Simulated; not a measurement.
Input and command of a calculation (plane waves; scalar-relativistic PAW potentials unless the input names others):

```yaml
crystal:
  lattice:
    - [2.9773509313, 0.0, 0.0]
    - [-1.4886754657, 2.5784615425, 0.0]
    - [0.0, 0.0, 5.688]
  atoms:
    - { symbol: Ag, position: [0.6666666667, 0.3333333333, 0.3049] }
    - { symbol: Ag, position: [0.3333333333, 0.6666666667, 0.6951] }
    - { symbol: F, position: [0.0, 0.0, 0.0] }
basis:
  ecutwfc: 420
kpoints:
  mp_grid: { grid: [21, 21, 10] }
hamiltonian:
  xc: lda
scf:
  max_iter: 50
output:
  forces: true
  eigenvalues: true
  stress: true
```

```bash
dft run input.yaml --threads 1 --pin off --max-ram 1228MiB --backend cpu --events-out ev --progress --plain --runs-dir out
```

Problem. What is wrong with this input?

Solution. The program refuses it, because of no occupation method (scf.occupations: {"method": "gaussian", "width": 0.15} → not typed). With the sound run's settings it is accepted.

Abridged log:
```
Error: YAML parse error: `scf.occupations.method` is required: fixed only where the cell keeps a band gap throughout the run, explicit beside scf.occupations.values (under evaluate: without them), else a smearing such as fermi_dirac (scf.occupations.width is optional; its entry in the input reference gives the default)
```